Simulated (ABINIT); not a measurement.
# In2Au (Fm-3m) in ABINIT: equation of state

Aim: energy against volume of In2Au in PBEsol, for its equilibrium volume and stiffness.

All numbers are computed with ABINIT 10.8.3 (patched build); they aren't measurements. Logs are shortened: lines on timing, memory, paths and dates and some standing lists are left out, and cuts for length are marked. The log counts tension as positive stress, the text compression.

### Step 1. Starting point

The structure is cubic, space group Fm-3m (No. 225). The conventional cell has a = 6.502 Å, b = 6.502 Å, c = 6.502 Å, α = 90.00°, β = 90.00°, γ = 90.00°. Au (site symmetry m-3m) is surrounded by 8 In at 2.82 Å. Around In (site symmetry -43m) lie 4 Au at 2.82 Å.

### Step 2. Equation of state, PBEsol

The input, run.abi:

```
# Datasets: one volume each
ndtset 7
getwfk -1
scalecart1 3*0.9795861087
scalecart2 3*0.9864848297
scalecart3 3*0.9932883884
scalecart4 3*1.0000000000
scalecart5 3*1.0066227096
scalecart6 3*1.0131594038
scalecart7 3*1.0196128224

# Pseudopotentials
pp_dirpath "./"
pseudos "Au.upf, In.upf"

# Structure
acell 3*1.0
rprim
     0.0000000000     6.1434996312     6.1434996312
     6.1434996312     0.0000000000     6.1434996312
     6.1434996312     6.1434996312     0.0000000000
ntypat 2
znucl 79 49
natom 3
typat 1 2 2
xred
     0.0000000000     0.0000000000     0.0000000000
     0.7500000000     0.7500000000     0.7500000000
     0.2500000000     0.2500000000     0.2500000000

# Plane-wave basis
ecut 38.0

# k points
kptopt 1
ngkpt 7 7 7
nshiftk 1
shiftk 0.0 0.0 0.0

# Exchange and correlation
ixc -116133

# Bands and occupations
nband 27
occopt 3
tsmear 0.00183747

# SCF cycle
nstep 100
tolvrs 1.0e-10

# Output
iomode 3
prtwf 1
prtden 0
prteig 0
prtebands 0
```

Potentials or basis: PseudoDojo NC SR PBEsol v0.4.1 standard.

Launch:

```bash
$ abinit run.abi > log 2>&1
```

run.abo:

```text
.Version 10.8.3 of ABINIT
 DATASET    1 : space group Fm -3 m (#225); Bravais cF (face-center cubic)
================================================================================
 Values of the parameters that define the memory need for DATASET  1.
     intxc =       0    ionmov =       0      iscf =       7    lmnmax =       7
     lnmax =       7     mgfft =      48  mpssoang =       4    mqgrid =    3001
     natom =       3  nloc_mem =       1    nspden =       1   nspinor =       1
    nsppol =       1      nsym =      48    n1xccc =    2501    ntypat =       2
    occopt =       3   xclevel =       2
       mpw =        4895          nfft =      110592          nkpt =          20
================================================================================
================================================================================
[... 61 lines left out ...]
 DATASET    7 : space group Fm -3 m (#225); Bravais cF (face-center cubic)
================================================================================
 Values of the parameters that define the memory need for DATASET  7.
     intxc =       0    ionmov =       0      iscf =       7    lmnmax =       7
     lnmax =       7     mgfft =      50  mpssoang =       4    mqgrid =    3001
     natom =       3  nloc_mem =       1    nspden =       1   nspinor =       1
    nsppol =       1      nsym =      48    n1xccc =    2501    ntypat =       2
    occopt =       3   xclevel =       2
       mpw =        5521          nfft =      125000          nkpt =          20
================================================================================
================================================================================

--------------------------------------------------------------------------------
------------- Echo of variables that govern the present computation ------------
--------------------------------------------------------------------------------
 -outvars: echo values of preprocessed input variables --------
            acell      1.0000000000E+00  1.0000000000E+00  1.0000000000E+00 Bohr
              amu      1.96966540E+02  1.14820000E+02
             ecut      3.80000000E+01 Hartree
           getwfk          -1
              ixc     -116133
           jdtset        1    2    3    4    5    6    7
         kptrlatt        7    0    0      0    7    0      0    0    7
          kptrlen1     5.95760208E+01
          kptrlen2     5.99955840E+01
          kptrlen3     6.04093598E+01
          kptrlen4     6.08175435E+01
          kptrlen5     6.12203204E+01
          kptrlen6     6.16178661E+01
          kptrlen7     6.20103472E+01
            natom           3
            nband          27
           ndtset           7
            ngfft1         48      48      48
            ngfft2         48      48      48
            ngfft3         48      48      48
[... 80 lines left out ...]
                       7.5000000000E-01  7.5000000000E-01  7.5000000000E-01
                       2.5000000000E-01  2.5000000000E-01  2.5000000000E-01
            znucl       79.00000   49.00000

================================================================================

 chkinp: Checking input parameters for consistency, jdtset=   1.

 chkinp: Checking input parameters for consistency, jdtset=   2.
[... 29 lines left out ...]
 getcut: wavevector=  0.0000  0.0000  0.0000  ngfft=  48  48  48
         ecut(hartree)=     38.000   => boxcut(ratio)=   2.03241

--- Pseudopotential description ------------------------------------------------
- pspini: atom type   1  psp file is ./Au.upf
12 -116133 3 -1 1340                          pspcod,pspxc,lmax,lloc,mmax
     nproj     2     2     2     1

- pspini: atom type   2  psp file is ./In.upf
12 -116133 2 -1 1940                          pspcod,pspxc,lmax,lloc,mmax
     nproj     2     2     2     0

   3.71605402E+03                                ecore*ucvol(ha*bohr**3)
--------------------------------------------------------------------------------

================================================================================

--- !BeginCycle
iteration_state: {dtset: 1, }
solver: {iscf: 7, nstep: 100, nline: 4, wfoptalg: 0, }
tolerances: {tolvrs: 1.00E-10, }
...
[... 1098 lines left out ...]
-Cartesian components of stress tensor (GPa)         [Pressure= -1.9189E+00 GPa]
- sigma(1 1)=  1.91891661E+00  sigma(3 2)=  0.00000000E+00
- sigma(2 2)=  1.91891661E+00  sigma(3 1)=  0.00000000E+00
- sigma(3 3)=  1.91891661E+00  sigma(2 1)=  0.00000000E+00

== END DATASET(S) ==============================================================
================================================================================

 -outvars: echo values of variables after computation  --------
            acell      1.0000000000E+00  1.0000000000E+00  1.0000000000E+00 Bohr
           etotal1    -2.8004048748E+02
           etotal2    -2.8004239524E+02
           etotal3    -2.8004368721E+02
           etotal4    -2.8004444721E+02
           etotal5    -2.8004476398E+02
           etotal6    -2.8004469243E+02
           etotal7    -2.8004426173E+02
            fcart1    -2.9193718007E-47 -2.3303408723E-31 -0.0000000000E+00
                      -6.9910226170E-31 -9.3213634894E-31  2.0973067851E-30
                       6.9910226170E-31  1.1651704362E-30 -2.0973067851E-30
            fcart2    -6.9421327476E-31 -2.3140442492E-31  1.1677487203E-46
                       2.0826398243E-30 -1.6198309744E-30 -2.0826398243E-30
                      -1.3884265495E-30  1.8512353994E-30  2.0826398243E-30
            fcart3     2.1545570001E-31  1.4363713334E-32 -1.4363713334E-32
                       2.1545570001E-31  3.5909283336E-31 -1.4363713334E-32
                      -4.3091140003E-31 -3.7345654669E-31  2.8727426669E-32
            fcart4     1.7120771603E-30 -6.8483086412E-31 -2.2827695471E-31
[... 52 lines left out ...]
           xangst3     0.0000000000E+00  0.0000000000E+00  0.0000000000E+00
                       4.8437708228E+00  4.8437708228E+00  4.8437708228E+00
                       1.6145902743E+00  1.6145902743E+00  1.6145902743E+00
           xangst4     0.0000000000E+00  0.0000000000E+00  0.0000000000E+00
                       4.8764999967E+00  4.8764999967E+00  4.8764999967E+00
                       1.6254999989E+00  1.6254999989E+00  1.6254999989E+00
           xangst5     0.0000000000E+00  0.0000000000E+00  0.0000000000E+00
                       4.9087956401E+00  4.9087956401E+00  4.9087956401E+00
                       1.6362652134E+00  1.6362652134E+00  1.6362652134E+00
           xangst6     0.0000000000E+00  0.0000000000E+00  0.0000000000E+00
                       4.9406718293E+00  4.9406718293E+00  4.9406718293E+00
                       1.6468906098E+00  1.6468906098E+00  1.6468906098E+00
           xangst7     0.0000000000E+00  0.0000000000E+00  0.0000000000E+00
                       4.9721419251E+00  4.9721419251E+00  4.9721419251E+00
                       1.6573806417E+00  1.6573806417E+00  1.6573806417E+00
             xred      0.0000000000E+00  0.0000000000E+00  0.0000000000E+00
                       7.5000000000E-01  7.5000000000E-01  7.5000000000E-01
                       2.5000000000E-01  2.5000000000E-01  2.5000000000E-01
 Calculation completed.
```

Run time: 14 min. Hardware: 1 thread of Arm Neoverse V1, shared host; peak memory 0.17 GiB.

What came out:

```yaml
Equilibrium_volume: 23.49 Å³/atom
Bulk_modulus: 61 GPa
Pressure_derivative_of_the_bulk_modulus: "6.6 (rough: it moves with the points fitted)"
```

Energy against volume, from the lowest point:
```
volume (Å³/atom)  energy (meV/atom)
          21.532              38.79
          21.990              21.49
          22.448               9.77
          22.907               2.87
          23.365               0.00
          23.823               0.65
          24.281               4.56
```

Caveat: pressures at fixed basis lie under the slope of the energies.
